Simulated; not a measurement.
# BAs, space group P6_3mc: a calculation of the dielectric tensor and Born charges

With the DFT code, driven from Python.

At the Python prompt:
```pycon
>>> import dft
>>> import numpy as np
>>> system = (
...     dft.Lattice.of((3.390934, 0.0, 0.0), (-1.695467, 2.936635, 0.0), (0.0, 0.0, 5.609546))
...     .atom("B", (1 / 3, 2 / 3, 0.374676))
...     .atom("B", (2 / 3, 1 / 3, 0.874676))
...     .atom("As", (1 / 3, 2 / 3, 0.000323))
...     .atom("As", (2 / 3, 1 / 3, 0.500323))
... )
>>> base = (
...     system.calculation()
...     .functional("pbesol", dispersion="D4")
...     .kpoints(6, 6, 4)
...     .occupations("fixed")
...     .dielectric()
... )
>>> done = base.run(threads=1)
DeckWarning: basis.ecutwfc = 420 eV, auto-derived from the records' recommended cutoffs: set by B (normal level)
>>> response = done.dielectric
>>> eps = np.asarray(response.eps_inf)
>>> print("eps_inf")
eps_inf
>>> np.round(eps, 3) + 0.0
array([[ 9.608,  0.   ,  0.   ],
       [ 0.   ,  9.608,  0.   ],
       [ 0.   ,  0.   , 10.261]])
>>> for site, z in zip(done.lattice.sites, response.zstar_e):
...     print(f"{site.symbol:2s} Z* trace/3 = {np.trace(z) / 3:+.3f} e")
...
B  Z* trace/3 = -0.426 e
B  Z* trace/3 = -0.426 e
As Z* trace/3 = +0.426 e
As Z* trace/3 = +0.426 e
>>> print(f"charge neutrality missed by {response.zstar_sum_residual_pre_e:.4f} e before the sum rule")
charge neutrality missed by 0.0143 e before the sum rule
```

Caveats:
- Under fixed occupations the level called the Fermi level is the highest filled one on the SCF mesh; off the mesh a filled band can lie a little above it.
- Averages over directions belong to no single polarisation, least of all in layered crystals.
- Pressure is positive in compression.
- This cell is a computed structure, which may not be the phase found in nature.
- Warnings are shown shortened and without file and line.
- This is the electronic (clamped-ion) response; a semilocal gap that is too small tends to raise it. The typed mesh is that of the SCF; the response is solved on denser meshes that the run picks.
- It ran for 88 s on 1 thread of Intel(R) Xeon(R) Processor @ 2.30GHz (shared host), peak memory 0.95 GiB.
